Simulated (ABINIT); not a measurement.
# HoSb (Fm-3m) in ABINIT: relaxation of cell and atoms with PBEsol

Aim: the relaxation of cell and atoms of HoSb with PBEsol.

Program: ABINIT 10.8.3 (patched build). These are calculated values, not measurements. Logs are shortened: lines on timing, memory, paths and dates and some standing lists are left out, and cuts for length are marked. The log counts tension as positive stress, the text compression.

### Step 1. The structure

Symmetry: Fm-3m, No. 225, cubic system. The conventional cell has a = 6.130 Å, b = 6.130 Å, c = 6.130 Å, α = 90.00°, β = 90.00°, γ = 90.00°. Ho (site symmetry m-3m) has 6 Sb at 3.06 Å as nearest neighbours. Around Sb (site symmetry m-3m) lie 6 Ho at 3.06 Å.

### Step 2. Relaxation of cell and atoms, PBEsol, collinear spin, ferromagnetic start

run.abi reads:

```
# Pseudopotentials
pp_dirpath "./"
pseudos "Ho.GGA_PBE-JTH.xml, Sb.GGA_PBE-JTH.xml"

# Structure
acell 3*1.0
rprim
     0.0000000000     5.7920105720     5.7920105720
     5.7920105720     0.0000000000     5.7920105720
     5.7920105720     5.7920105720     0.0000000000
ntypat 2
znucl 67 51
natom 2
typat 1 2
chkprim 0
chksymtnons 0
tolsym 1.0e-6
xred
            0.0            0.0            0.0
            1/2            1/2            1/2

# Plane-wave basis
ecut 544.227725 eV
pawecutdg 40.0
pawxcdev 0
ecutsm 0.5

# k points
kptopt 1
ngkpt 6 6 6
nshiftk 1
shiftk 0.0 0.0 0.0

# Exchange and correlation
ixc -116133

# Bands and occupations
nband 26
occopt 3
tsmear 0.00183747

# Spin
nsppol 2
spinat
     0.0000000000     0.0000000000     4.0000000000
     0.0000000000     0.0000000000     0.0000000000

# SCF cycle
nstep 80
tolvrs 1.0e-10

# Output
iomode 3
prteig 0
prtebands 0
prtwf 0
prtden 0

# Relaxation
ionmov 2
optcell 2
ntime 50
tolmxf 2.0e-5
dilatmx 1.08
```

Potentials or basis: JTH PAW PBE v2.0.

Started as:

```sh
mpirun --bind-to none -np 4 abinit run.abi > log 2>&1
```

run.abo:

```text
.Version 10.8.3 of ABINIT
 Symmetries : space group Fm -3 m (#225); Bravais cF (face-center cubic)
================================================================================
 Values of the parameters that define the memory need of the present run
     intxc =       0    ionmov =       2      iscf =      17    lmnmax =      32
     lnmax =       8     mgfft =      36  mpssoang =       4    mqgrid =    3001
     natom =       2  nloc_mem =       2    nspden =       2   nspinor =       1
    nsppol =       2      nsym =      48    n1xccc =       1    ntypat =       2
    occopt =       3   xclevel =       2
       mpw =        2121          nfft =       46656          nkpt =          16
Pmy_natom=         1
 PAW method is used; the additional fine FFT grid is defined by:
   mgfftf=        54    nfftf =    157464
================================================================================
================================================================================

--------------------------------------------------------------------------------
------------- Echo of variables that govern the present computation ------------
--------------------------------------------------------------------------------
 -outvars: echo values of preprocessed input variables --------
            acell      1.0000000000E+00  1.0000000000E+00  1.0000000000E+00 Bohr
              amu      1.64930320E+02  1.21753000E+02
          chkprim           0
      chksymtnons           0
          dilatmx      1.08000000E+00
             ecut      2.00000000E+01 Hartree
           ecutsm      5.00000000E-01 Hartree
           ionmov           2
              ixc     -116133
         kptrlatt        6    0    0      0    6    0      0    0    6
          kptrlen      4.91468394E+01
            natom           2
            nband          26
            ngfft          36      36      36
          ngfftdg          54      54      54
             nkpt          16
           nspden           2
           nsppol           2
            nstep          80
             nsym          48
            ntime          50
           ntypat           2
           occopt           3
          optcell           2
        pawecutdg      4.00000000E+01 Hartree
         pawxcdev           0
           prtden           0
        prtebands           0
           prteig           0
            prtwf           0
            rprim      0.0000000000E+00  5.7920105720E+00  5.7920105720E+00
                       5.7920105720E+00  0.0000000000E+00  5.7920105720E+00
                       5.7920105720E+00  5.7920105720E+00  0.0000000000E+00
          spgroup         225
           spinat      0.0000000000E+00  0.0000000000E+00  4.0000000000E+00
                       0.0000000000E+00  0.0000000000E+00  0.0000000000E+00
           tolmxf      2.00000000E-05
           tolsym      1.00000000E-06
           tolvrs      1.00000000E-10
           tsmear      1.83747000E-03 Hartree
            typat      1  2
           useylm           1
           xangst      0.0000000000E+00  0.0000000000E+00  0.0000000000E+00
                       3.0649999979E+00  3.0649999979E+00  3.0649999979E+00
            xcart      0.0000000000E+00  0.0000000000E+00  0.0000000000E+00
                       5.7920105720E+00  5.7920105720E+00  5.7920105720E+00
             xred      0.0000000000E+00  0.0000000000E+00  0.0000000000E+00
                       5.0000000000E-01  5.0000000000E-01  5.0000000000E-01
            znucl       67.00000   51.00000

================================================================================

 chkinp: Checking input parameters for consistency.

================================================================================
== DATASET  1 ==================================================================

--- !DatasetInfo
iteration_state: {dtset: 1, }
dimensions: {natom: 2, nkpt: 16, mband: 26, nsppol: 2, nspinor: 1, nspden: 2, mpw: 2121, }
cutoff_energies: {ecut:  20.0, pawecutdg:  40.0, }
electrons: {nelect:   3.60000000E+01, charge:   0.00000000E+00, occopt:   3.00000000E+00, tsmear:   1.83747000E-03, }
meta: {optdriver: 0, ionmov: 2, optcell: 2, iscf: 17, paral_kgb: 0, }
...

 Real(R)+Recip(G) space primitive vectors, cartesian coordinates (Bohr,Bohr^-1):
 R(1)=  0.0000000  5.7920106  5.7920106  G(1)= -0.0863258  0.0863258  0.0863258
 R(2)=  5.7920106  0.0000000  5.7920106  G(2)=  0.0863258 -0.0863258  0.0863258
 R(3)=  5.7920106  5.7920106  0.0000000  G(3)=  0.0863258  0.0863258 -0.0863258
 Unit cell volume ucvol=  3.8861363E+02 bohr^3
 Angles (23,13,12)=  6.00000000E+01  6.00000000E+01  6.00000000E+01 degrees

 Coarse grid specifications (used for wave-functions):

 getcut: wavevector=  0.0000  0.0000  0.0000  ngfft=  36  36  36
         ecut(hartree)=     23.328   => boxcut(ratio)=   2.02141

 Fine grid specifications (used for densities):

 getcut: wavevector=  0.0000  0.0000  0.0000  ngfft=  54  54  54
         ecut(hartree)=     46.656   => boxcut(ratio)=   2.14476

[... 24 lines left out ...]

--- Iteration: ( 1/50) Internal Cycle: (1/1)
--------------------------------------------------------------------------------

---SELF-CONSISTENT-FIELD CONVERGENCE--------------------------------------------
[... 7 lines left out ...]
     iter   Etot(hartree)      deltaE(h)  residm     nres2   difmagsph maxmagsph
 ETOT  1  -257.37529453995    -2.574E+02 1.324E+01 2.483E+03 2.560E-01 2.560E-01
 ETOT  2  -288.50095080251    -3.113E+01 4.425E+00 4.111E+03 2.747E-01 3.807E-01
 ETOT  3  -262.28156498474     2.622E+01 9.886E+00 2.060E+03 2.984E-01 6.791E-01
 ETOT  4  -260.37223956366     1.909E+00 1.365E-01 1.514E+03 4.764E-02 6.377E-01
 ETOT  5  -253.87576639257     6.496E+00 1.371E-01 4.465E+01 2.306E+00 2.944E+00
 ETOT  6  -255.14309961625    -1.267E+00 2.815E+00 4.662E+02 2.905E+00 3.832E-02
 ETOT  7  -255.42098965583    -2.779E-01 6.094E-02 4.984E+02 2.407E-02 3.640E-02
 ETOT  8  -255.29212221292     1.289E-01 3.585E-02 4.832E+02 5.940E-03 3.046E-02
 ETOT  9  -255.62746525038    -3.353E-01 1.487E-02 5.170E+02 1.396E-02 3.515E-02
 ETOT 10  -259.02267071718    -3.395E+00 1.213E+01 1.113E+03 4.451E+00 4.476E+00
[... 50 further cycles ...]
 ETOT 61  -254.00780919075    -6.834E-09 2.780E-09 3.408E-06 1.618E-04 3.705E+00
 ETOT 62  -254.00780918953     1.215E-09 3.827E-09 1.479E-06 1.334E-04 3.705E+00
 ETOT 63  -254.00780919043    -9.009E-10 3.744E-10 8.004E-07 4.038E-05 3.705E+00
 ETOT 64  -254.00780918965     7.860E-10 1.203E-09 1.309E-07 9.814E-05 3.705E+00
 ETOT 65  -254.00780918949     1.566E-10 1.061E-09 5.757E-08 1.037E-04 3.705E+00
 ETOT 66  -254.00780918946     2.763E-11 5.185E-11 7.520E-09 2.761E-05 3.705E+00
 ETOT 67  -254.00780918949    -2.302E-11 1.868E-11 1.367E-08 1.003E-05 3.705E+00
 ETOT 68  -254.00780918947     1.631E-11 2.268E-11 6.957E-10 1.598E-05 3.705E+00
 ETOT 69  -254.00780918947    -3.979E-13 1.966E-12 1.215E-10 2.604E-06 3.705E+00
 ETOT 70  -254.00780918947    -2.615E-12 1.101E-12 7.555E-11 3.580E-06 3.705E+00
[... 417 lines left out ...]
 Difference of energy with previous step (new-old):
           Absolute (Ha)=-8.92842E-09
           Relative     =-3.51502E-11

 At Broyd/MD step   4, gradients are converged :
  max grad (force/stress) = 6.9297E-07 < tolmxf= 2.0000E-05 ha/bohr (free atoms)

================================================================================

 ----iterations are completed or convergence reached----

 Mean square residual over all n,k,spin=   82.862E-16; max=  18.217E-14
 reduced coordinates (array xred) for    2 atoms
       0.000000000000      0.000000000000      0.000000000000
       0.500000000000      0.500000000000      0.500000000000
 rms dE/dt=  0.0000E+00; max dE/dt=  0.0000E+00; dE/dt below (all hartree)
    1       0.000000000000      0.000000000000      0.000000000000
    2       0.000000000000      0.000000000000      0.000000000000

 cartesian coordinates (angstrom) at end:
    1      0.00000000000000     0.00000000000000     0.00000000000000
    2      3.07975517340566     3.07975517340566     3.07975517340566

 cartesian forces (hartree/bohr) at end:
    1     -0.00000000000000    -0.00000000000000    -0.00000000000000
    2     -0.00000000000000    -0.00000000000000    -0.00000000000000
 frms,max,avg= 0.0000000E+00 0.0000000E+00   0.000E+00  0.000E+00  0.000E+00 h/b

 cartesian forces (eV/Angstrom) at end:
    1     -0.00000000000000    -0.00000000000000    -0.00000000000000
    2     -0.00000000000000    -0.00000000000000    -0.00000000000000
 frms,max,avg= 0.0000000E+00 0.0000000E+00   0.000E+00  0.000E+00  0.000E+00 e/A
 length scales=  8.230572761328  8.230572761328  8.230572761328 bohr
              =  4.355431535019  4.355431535019  4.355431535019 angstroms
 Fermi (or HOMO) energy (hartree) =   0.16955   Average Vxc (hartree)=  -0.35788
 Magnetization (Bohr magneton)=  3.74684102E+00
 Total spin up =  1.98734205E+01   Total spin down =  1.61265795E+01
 Eigenvalues (hartree) for nkpt=  16  k points, SPIN UP:
 kpt#   1, nband= 26, wtk=  0.00463, kpt=  0.0000  0.0000  0.0000 (reduced coord)
  -1.60924   -0.84616   -0.84616   -0.84506   -0.84506   -0.84506   -0.68438   -0.68438
  -0.68438   -0.18673    0.04432    0.04432    0.04432    0.04613    0.07869    0.07869
   0.07869    0.21896    0.21896    0.21896    0.23336    0.23336    0.23336    0.26017
   0.26017    0.32002
      occupation numbers for kpt#   1
   1.00000    1.00000    1.00000    1.00000    1.00000    1.00000    1.00000    1.00000
   1.00000    1.00000    1.00000    1.00000    1.00000    1.00000    1.00000    1.00000
   1.00000    0.00000    0.00000    0.00000    0.00000    0.00000    0.00000    0.00000
   0.00000    0.00000
 prteigrs : prtvol=0 or 1, do not print more k-points.

 Eigenvalues (hartree) for nkpt=  16  k points, SPIN DOWN:
 kpt#   1, nband= 26, wtk=  0.00463, kpt=  0.0000  0.0000  0.0000 (reduced coord)
  -1.54940   -0.84623   -0.84623   -0.84512   -0.84512   -0.84512   -0.64158   -0.64158
  -0.64158   -0.18512    0.14971    0.14971    0.14971    0.16006    0.16006    0.16006
   0.18670    0.23398    0.23398    0.23398    0.24278    0.24278    0.24278    0.27269
   0.27269    0.32510
      occupation numbers for kpt#   1
   1.00000    1.00000    1.00000    1.00000    1.00000    1.00000    1.00000    1.00000
   1.00000    1.00000    0.99998    0.99998    0.99998    0.99430    0.99430    0.99430
   0.00009    0.00000    0.00000    0.00000    0.00000    0.00000    0.00000    0.00000
   0.00000    0.00000
 prteigrs : prtvol=0 or 1, do not print more k-points.

--- !EnergyTerms
iteration_state     : {dtset: 1, itime: 4, icycle: 1, }
comment             : Components of total free energy in Hartree
kinetic             :  1.55271815079448E+01
hartree             :  6.75679151046509E+01
xc                  : -7.65493533406682E+00
Ewald energy        : -1.60657993910756E+02
psp_core            :  9.93245300994181E+00
local_psp           : -1.69437197236966E+02
PAW spherical_terms : -9.28427400163718E+00
internal            : -2.54006850860889E+02
'-kT*entropy'       : -1.03567292392746E-03
total_energy        : -2.54007886533813E+02
total_energy_eV     : -6.91190670999691E+03
...

--- !EnergyTermsDC
iteration_state     : {dtset: 1, itime: 4, icycle: 1, }
comment             : '"Double-counting" decomposition of free energy'
band_energy         : -1.43601848031506E+01
Ewald energy        : -1.60657993910756E+02
psp_core            :  9.93245300994181E+00
xc_dc               : -6.56085182875652E+01
PAW spherical_terms : -2.33126065898658E+01
internal            : -2.54006850581396E+02
'-kT*entropy'       : -1.03567292392746E-03
total_energy_dc     : -2.54007886254320E+02
total_energy_dc_eV  : -6.91190670239151E+03
...

--- !EnergyTermsWithPAWCore
iteration_state     : {dtset: 1, itime: 4, icycle: 1, }
comment             : 'Components of total free energy, including PAW core contributions'
Total energy        : -1.90913373660648E+04
Total energy DC     : -1.90913373657853E+04
Total energy (eV)   : -5.19501755020318E+05
Total energy DC (eV): -5.19501755012712E+05
...

 Cartesian components of stress tensor (hartree/bohr^3)
  sigma(1 1)= -6.92973908E-09  sigma(3 2)=  0.00000000E+00
  sigma(2 2)= -6.92973908E-09  sigma(3 1)=  0.00000000E+00
  sigma(3 3)= -6.92973907E-09  sigma(2 1)=  0.00000000E+00

-Cartesian components of stress tensor (GPa)         [Pressure=  2.0388E-04 GPa]
- sigma(1 1)= -2.03879963E-04  sigma(3 2)=  0.00000000E+00
- sigma(2 2)= -2.03879963E-04  sigma(3 1)=  0.00000000E+00
- sigma(3 3)= -2.03879962E-04  sigma(2 1)=  0.00000000E+00

== END DATASET(S) ==============================================================
================================================================================

 -outvars: echo values of variables after computation  --------
            acell      8.2305727613E+00  8.2305727613E+00  8.2305727613E+00 Bohr
           etotal     -2.5400788625E+02
            fcart     -0.0000000000E+00 -0.0000000000E+00 -0.0000000000E+00
                      -0.0000000000E+00 -0.0000000000E+00 -0.0000000000E+00
            rprim      0.0000000000E+00  7.0710678119E-01  7.0710678119E-01
                       7.0710678119E-01  0.0000000000E+00  7.0710678119E-01
                       7.0710678119E-01  7.0710678119E-01  0.0000000000E+00
           strten     -6.9297390812E-09 -6.9297390812E-09 -6.9297390708E-09
                       0.0000000000E+00  0.0000000000E+00  0.0000000000E+00
           xangst      0.0000000000E+00  0.0000000000E+00  0.0000000000E+00
                       3.0797551734E+00  3.0797551734E+00  3.0797551734E+00
             xred      0.0000000000E+00  0.0000000000E+00  0.0000000000E+00
                       5.0000000000E-01  5.0000000000E-01  5.0000000000E-01
 Calculation completed.
```

It took 4.5 min on 4 MPI ranks of Arm Neoverse V1, shared host; peak memory 0.76 GiB.

What came out:

* Free energy: -6911.9067 eV
* Relaxed volume: 29.21 Å³/atom
* Relaxed cell: a = 4.355 Å, b = 4.355 Å, c = 4.355 Å, α = 60.00°, β = 60.00°, γ = 60.00°
* Space group after relaxing (to 0.05 Å): Fm-3m (No. 225)
* Energy gained by relaxing: 1.0 meV/atom
* Ionic steps: 4
* Pressure after relaxing: 0.0 GPa
* Band gap on the k mesh: none (metal or under the smearing width)
* Net moment: 3.75 μB per cell
* Site moments: Ho +3.70; Sb -0.01 μB

The path:
```csv
step,energy change (eV),largest force (eV/Å),pressure (GPa),volume (Å³)
1,0.0000,0.0000,0.81,57.59
2,-0.0007,0.0000,0.67,57.73
3,-0.0021,0.0000,0.01,58.41
4,-0.0021,0.0000,0.00,58.42
```

Final structure:
```
Ho Sb
1.0
     0.00000    3.07976    3.07976
     3.07976    0.00000    3.07976
     3.07976    3.07976    0.00000
Ho Sb
1 1
Direct
  0.00000 0.00000 0.00000
  0.50000 0.50000 0.50000
```

Caveat: the magnetic or orbital state may not be the lowest; the PAW data sets were made with another functional, which shifts forces and pressure a little; spin-orbit coupling is left out, which moves the levels of the heavy elements; without U or exact exchange the f levels are misplaced, which can close gaps and shift moments and volumes. Zero-point motion and thermal expansion aren't in these numbers.
